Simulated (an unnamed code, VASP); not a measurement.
One calculation of LuH2, two programs

Contents of INCAR:

```
ALGO = Normal
EDIFF = 1E-7
ENCUT = 520
GGA = PE
ISIF = 2
ISMEAR = -1
LASPH = True
LCHARG = False
LREAL = False
LWAVE = False
NBANDS = 20
NELM = 80
PREC = Accurate
SIGMA = 0.05
```

File KPOINTS:

```
k-points
0
Gamma
  9 9 9
```

The input POSCAR:

```
LuH2
1.0
    0.0000000000      2.4824890740      2.4824890740
    2.4824890740      0.0000000000      2.4824890740
    2.4824890740      2.4824890740      0.0000000000
Lu H
1 2
Direct
    0.0000000000      0.0000000000      0.0000000000
    0.7500000000      0.7500000000      0.7500000000
    0.2500000000      0.2500000000      0.2500000000
```

input.yaml

```yaml
crystal:
  lattice:
    - [0.0, 2.482489074, 2.482489074]
    - [2.482489074, 0.0, 2.482489074]
    - [2.482489074, 2.482489074, 0.0]
  atoms:
    - { symbol: Lu, position: [0.0, 0.0, 0.0] }
    - { symbol: H, position: [0.75, 0.75, 0.75] }
    - { symbol: H, position: [0.25, 0.25, 0.25] }
hamiltonian:
  xc: pbe
  pseudopotentials: { kind: paw }
kpoints:
  mp_grid: { grid: [9, 9, 9] }
scf:
  occupations: { method: fermi_dirac, width: 0.05 }
output:
  forces: true
  stress: true
  eigenvalues: true
  write_density: true
  write_potential: true
  elf: true
  volumetric_format: npy
```

Change from the starting cell: volume scaled by 0.96.

Alike in both runs: task single point; functional PBE; k mesh 9 × 9 × 9; occupations fermi-dirac, width 0.05 eV; no spin polarisation.

```csv
,VASP,unnamed code
version,VASP 6.6.1,unnamed code
potentials or method,"VASP PAW PBE potentials, release 64 (Lu, H)",unnamed-code PAW
plane-wave cutoff (eV),520,420
valence electrons in the cell,27,27
```

The unnamed code gave:

* gap on the k mesh at the Fermi level (eV): none
* pressure (GPa): 3.2

Task: What did VASP give for the same quantities?

Result: gap on the k mesh at the Fermi level (eV): none; pressure (GPa): 3.6.

A gap of «none» marks a metal or a gap that the smearing closes.

Spin-orbit coupling is left out, which matters for the levels of Lu.

Time and hardware:

- unnamed code: 2.1 s of wall time on 1 thread of an Intel Xeon at 2.3 GHz, started by `dft run input.yaml --threads 1 --pin off --max-ram 3584MiB --backend cpu --events-out ev --progress --plain --runs-dir out`.

Each run was timed once on a shared host, so it is rough. A run may also have computed things that aren't shown. The unnamed code was a development build. These times show the scale of the cost.
